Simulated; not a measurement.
Crystal: VClO.

```
V Cl O
1.0
     3.30000    0.00000    0.00000
     0.00000    3.78000    0.00000
     0.00000    0.00000    7.91000
V Cl O
2 2 2
Direct
  0.50000 0.00000 0.88520
  0.00000 0.50000 0.11480
  0.00000 0.00000 0.67210
  0.50000 0.50000 0.32790
  0.00000 0.00000 0.04580
  0.50000 0.50000 0.95420
```

| Property | Result |
| --- | --- |
| Program | unnamed code |
| Task | single point |
| Functional | PBEsol |
| Potentials or basis | built-in PAW |
| Cutoff | 420 eV (not typed: the program's choice for these potentials) |
| k mesh | 8 × 7 × 4 |
| Occupations | fermi-dirac, width 0.05 eV |
| Spin | collinear spin, ferromagnetic start |
| Starting moments | [2.0, 2.0, 0.0, 0.0, 0.0, 0.0] μB |

On this cell: pressure -2.8 GPa; largest force 0.290 eV/Å; net moment 4.00 μB per cell; site moments V +1.50; Cl -0.01; O -0.02 μB; band gap on the k mesh none (metal or under the smearing width).

The same run follows on a disturbed copy (atoms moved at random, drawn with an rms of 0.05 Å):

```
V Cl O
1.0
     3.30000    0.00000    0.00000
     0.00000    3.78000    0.00000
     0.00000    0.00000    7.91000
V Cl O
2 2 2
Direct
  0.50080 0.99325 0.88143
  0.99863 0.50383 0.10683
  0.99283 0.00217 0.66854
  0.49264 0.49501 0.33010
  0.98768 0.99073 0.04936
  0.52994 0.50373 0.95453
```

Problem. What does the disturbed cell give?

Solution. The energy (extrapolated to zero smearing) moves by +18.0 meV/atom; pressure -2.8 GPa; largest force 1.062 eV/Å; net moment 4.00 μB per cell; site moments V +1.54, +1.40; Cl -0.01; O -0.03 μB; band gap on the k mesh none (metal or under the smearing width).

Forces on the atoms (eV/Å):
```
V   -0.214  0.215  0.279
V    0.408 -0.356  0.726
Cl   0.117 -0.009  0.386
Cl   0.156  0.007 -0.775
O    0.396  0.608 -0.210
O   -0.864 -0.465 -0.406
```

Stress tensor (GPa, compression positive):
```
-2.77  0.06  1.83
 0.06 -2.00 -0.12
 1.83 -0.12 -3.59
```

Caveats: semilocal functionals often make such compounds metallic where correlation or magnetic order opens a gap, which also shifts bond lengths; the PAW data sets come from PBE, with cores solved anew for the run's functional, which leaves a small shift of forces and pressure.

Of two timed runs behind this (PBEsol single point; inputs of 6 atoms), the shorter took 36 s of wall time and the longer 2.5 min, on one thread of Intel Xeon at 2.3 GHz. Launch command: `dft run input.yaml --threads 1 --pin off --max-ram 3584MiB --backend cpu --events-out ev --progress --plain --runs-dir out`. The hosts were shared, and the program was a development build.
